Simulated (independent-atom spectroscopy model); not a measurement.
**CsCuS₄: calculated X-ray and electron spectroscopy data**

Density 3.375 g/cm³ (from a cell in the Crystallography Open Database); formula mass 325 g/mol; mass fractions Cs 40.9 %, Cu 19.6 %, S 39.5 %.

**Electron-excited X-ray lines.** Simulated for a thin foil from relativistic binary-encounter-Bethe cross sections with tabulated yields, Coster-Kronig feeding and branching; no absorption or detector response. Only a fixed set of main lines is modelled (Kα, Kβ; from Sc Lℓ, Lη, Lα, Lβ1-4,6,15, Lγ1-3; from Gd Mα and Mβ, which are rough), and Siegbahn partners within 80 eV are merged at their weighted mean. Lines under 0.5 % are left out.

Conditions: 80 keV beam, spectrum up to 20 keV.

| energy (keV) | assignment | relative intensity |
| --- | --- | --- |
| 0.811 | Cu Lℓ | 1.7 |
| 0.930 | Cu Lα1,2 | 28.1 |
| 0.949 | Cu Lβ1 | 7.2 |
| 1.022 | Cu Lβ3,4 | 1.4 |
| 2.307 | S Kα1,2 | 100.0 |
| 2.464 | S Kβ1,3 | 6.2 |
| 3.795 | Cs Lℓ | 0.88 |
| 4.285 | Cs Lα1,2 | 23.0 |
| 4.620 | Cs Lβ1 | 10.2 |
| 4.690 | Cs Lβ3,4 | 4.0 |
| 4.935 | Cs Lβ2,15 | 3.5 |
| 5.281 | Cs Lγ1 | 1.6 |
| 5.549 | Cs Lγ2,3 | 0.90 |
| 8.041 | Cu Kα1,2 | 21.9 |
| 8.905 | Cu Kβ1,3 | 2.9 |

**X-ray fluorescence.** Calculated with the Sherman equation for a thick sample under monochromatic light: primary fluorescence only, ideal detector. Only a fixed set of main lines is modelled (Kα, Kβ; from Sc Lℓ, Lη, Lα, Lβ1-4,6,15, Lγ1-3; from Gd Mα and Mβ, which are rough), and Siegbahn partners within 80 eV are merged at their weighted mean. Lines under 1 keV or 0.3 % are left out.

Conditions: 20.216 keV photons, incidence 30°, take-off 60° from the surface.

```
energy (keV)  assignment  relative intensity  depth (μm)
       2.307     S Kα1,2                 1.5         2.4
       4.285    Cs Lα1,2                 7.2         5.8
       4.620      Cs Lβ1                 5.1         7.0
       4.690    Cs Lβ3,4                 3.6         7.3
       4.935   Cs Lβ2,15                 1.5         8.2
       5.281      Cs Lγ1                0.69         6.0
       5.549    Cs Lγ2,3                0.62         5.6
       8.041    Cu Kα1,2               100.0          12
       8.905    Cu Kβ1,3                16.7          15
```

The depth is the 1/e sampling depth of each line in this geometry.

**Photon attenuation.** Computed as the mass-weighted sum of elemental attenuation coefficients from the Elam tables.

| hν (keV) | μ/ρ (cm²/g) | half-value layer (mm) | photo (%) | coherent (%) | incoherent (%) |
| --- | --- | --- | --- | --- | --- |
| 15 | 45.61 | 0.0450 | 97.3 | 2.5 | 0.2 |
| 17.48 | 30.04 | 0.0684 | 96.5 | 3.1 | 0.4 |
| 26.2 | 9.927 | 0.207 | 93.3 | 5.5 | 1.2 |
| 28.4 | 7.966 | 0.258 | 92.4 | 6.1 | 1.5 |
| 50 | 6.225 | 0.330 | 94.7 | 3.2 | 2.1 |
| 59.54 | 3.927 | 0.523 | 92.8 | 3.9 | 3.3 |
| 80 | 1.822 | 1.13 | 87.9 | 5.1 | 7.1 |
| 100 | 1.039 | 1.98 | 81.9 | 6.0 | 12.1 |
| 150 | 0.4136 | 4.97 | 64.6 | 7.3 | 28.2 |
| 200 | 0.2433 | 8.44 | 48.2 | 7.3 | 44.5 |
